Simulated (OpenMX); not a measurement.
Si in OpenMX: the effect of dispersion

Si:

```
CELL_PARAMETERS angstrom
3.83132 0.00000 0.00000
-1.91566 3.31802 0.00000
0.00000 0.00000 6.33262
ATOMIC_POSITIONS crystal
Si 0.66667 0.33333 0.93699
Si 0.33333 0.66667 0.43699
Si 0.66667 0.33333 0.56301
Si 0.33333 0.66667 0.06301
```

This isn't the form of Si at room conditions, which is diamond.

Alike in all runs:

```yaml
Program: OpenMX 3.8.5
Task: single point
Functional: PBE
Potentials_or_basis: OpenMX 2013 PBE set, Si7.0-s2p2d1, grid cutoff 300 Ry
k_mesh: 7 × 7 × 3
Occupations: fermi-dirac, width 0.05 eV
Spin: no spin polarisation
```

```csv
dispersion,pressure (GPa)
none,1.9
D3,?
D3(BJ),-0.5
D4,-0.7
```

Q: What does the run with dispersion D3 give?

A: Pressure 1.1 GPa.

Caveats: the basis of atomic orbitals isn't converged, which shifts pressures, moduli and gaps.

Run times: 4 timed runs behind this (inputs of 4 atoms) took 2.5 min of wall time each, on one thread of Intel Xeon Platinum 8259CL (Skylake/Cascade Lake). The hosts were shared with other jobs, which can slow a run.
